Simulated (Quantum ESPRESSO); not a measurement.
The system is PdPt.

```
CELL_PARAMETERS angstrom
1.38340 0.79871 4.56037
-1.38340 0.79871 4.56037
0.00000 -1.59741 4.56037
ATOMIC_POSITIONS crystal
Pt 0.50000 0.50000 0.50000
Pd 0.00000 0.00000 0.00000
```

The cell comes from a database or a generator and needn't be the stable form of this composition.

* Program: Quantum ESPRESSO 7.5
* Task: relaxation of cell and atoms
* Functional: PBEsol
* Dispersion: D3(BJ)
* Potentials or basis: GBRV 1.5 PBEsol
* Cutoff: 612 eV
* Density cutoff: 4898 eV
* k mesh: 9 × 9 × 9
* Occupations: fermi-dirac, width 0.05 eV
* Spin: no spin polarisation

At the start: pressure -11.5 GPa; volume 15.12 Å³/atom.

Q: Where does the relaxation end?

A: Over 6 steps the energy falls by 24.7 meV/atom and the volume is 14.41 Å³/atom (-4.7 %); space group R-3m (No. 166, to 0.05 Å).

The path:
```csv
step,energy change (eV),largest force (eV/Å),pressure (GPa),volume (Å³)
1,0.0000,0.0000,-11.50,30.23
2,-0.0368,0.0000,-6.30,29.54
3,-0.0489,0.0000,0.58,28.76
4,-0.0493,0.0000,-0.01,28.82
5,-0.0493,0.0000,-0.07,28.82
6,-0.0494,0.0000,-0.08,28.82
```

Final structure:
```
CELL_PARAMETERS angstrom
1.36360 0.78727 4.47505
-1.36360 0.78727 4.47505
0.00000 -1.57455 4.47505
ATOMIC_POSITIONS crystal
Pt 0.50000 0.50000 0.50000
Pd 0.00000 0.00000 0.00000
```

Caveat: pairwise dispersion overbinds metals, which lowers pressure and volume.

The PBEsol+D3(BJ) cell relaxation behind this (2 atoms in its input) took 3.9 min of wall time on 2 MPI ranks of Arm Neoverse V2. The host was shared, so the time is rough.
